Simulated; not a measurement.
LaSi3Ir:

```
Ir La Si
1.0
    -2.13900    2.13900    4.91500
     2.13900   -2.13900    4.91500
     2.13900    2.13900   -4.91500
Ir La Si
1 1 3
Direct
  0.65530 0.65530 0.00000
  0.00000 0.00000 0.00000
  0.41120 0.41120 0.00000
  0.26150 0.76150 0.50000
  0.76150 0.26150 0.50000
```

| Property | Result |
| --- | --- |
| Program | unnamed code |
| Task | relaxation of cell and atoms |
| Functional | PBE |
| Dispersion | D4 |
| Potentials or basis | built-in PAW |
| Cutoff | 420 eV (not typed: the program's choice for these potentials) |
| k mesh | 9 × 9 × 9 |
| Occupations | fermi-dirac, width 0.05 eV |
| Spin | no spin polarisation |

At the start: volume 17.99 Å³/atom.

Task: Where does the relaxation end?

Result: It ends after 6 steps and the volume is 17.69 Å³/atom (-1.7 %); space group I4mm (No. 107, to 0.05 Å).

Step by step:
```tsv
step	energy change (eV)	largest force (eV/Å)	volume (Å³)
1	0.0000	0.4126	89.95
2	-0.0154	0.1112	88.03
3	-0.0171	0.0356	88.43
4	-0.0173	0.0085	88.49
5	-0.0173	0.0010	88.46
6	-0.0170	0.0010	88.46
```

Final structure:
```
CELL_PARAMETERS angstrom
-2.12357 2.12357 4.90393
2.12357 -2.12357 4.90393
2.12357 2.12357 -4.90393
ATOMIC_POSITIONS crystal
Ir 0.65275 0.65275 0.00000
La 0.99965 0.99965 0.00000
Si 0.41095 0.41095 0.00000
Si 0.26307 0.76307 0.50000
Si 0.76307 0.26307 0.50000
```

Caveat: the plane-wave basis is chosen anew once the cell has moved, so the energies of steps on either side of that aren't comparable; pairwise dispersion overbinds metals, which lowers pressure and volume.

Timing: the PBE+D4 cell relaxation behind this (5 atoms in its input) took 61 s of wall time on 2 threads of Intel Xeon Platinum 8259CL (Skylake/Cascade Lake), with a peak memory of 0.56 GiB. Command: `dft run input.yaml --threads 2 --pin off --max-ram 5632MiB --backend cpu --events-out ev --progress --plain --runs-dir out`. The host was shared, and the program was a development build.
